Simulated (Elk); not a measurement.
## Na2S in Elk: the effect of functional

Na2S:

```xyz
3
Lattice="0.0000 3.2735 3.2735 3.2735 0.0000 3.2735 3.2735 3.2735 0.0000" Properties=species:S:1:pos:R:3 pbc="T T T"
S     0.0000    0.0000    0.0000
Na    4.9102    4.9102    4.9102
Na    1.6367    1.6367    1.6367
```

Alike in all runs:

- Program: Elk 11.2.3 (patched build)
- Task: band structure
- Potentials or basis: APW+lo
- rgkmax: 8
- k mesh: 7 × 7 × 7
- Occupations: fermi-dirac, width 0.05 eV
- Spin: no spin polarisation

Q: One run gave: gap on the mesh 4.77 eV. Which functional did it use?
A. LDA
B. TB-mBJ
C. PBEsol

A: B.

```tsv
functional	gap on the mesh (eV)
PBEsol	2.36
LDA	2.24
TB-mBJ	4.77
```

Caveats: this is a model potential without an energy functional, so only levels have meaning (some runs).

A k mesh can miss the band edges.

Not every run made on this cell is shown here.

Wall-clock times with 3 atoms in the input: LDA band structure, 5.3 s; PBEsol band structure, 6 s; TB-mBJ band structure, 14 s. They ran on 8 threads of AMD EPYC 9R45 (Zen 5). Each time covers all that its run computed. The hosts were shared with other jobs.
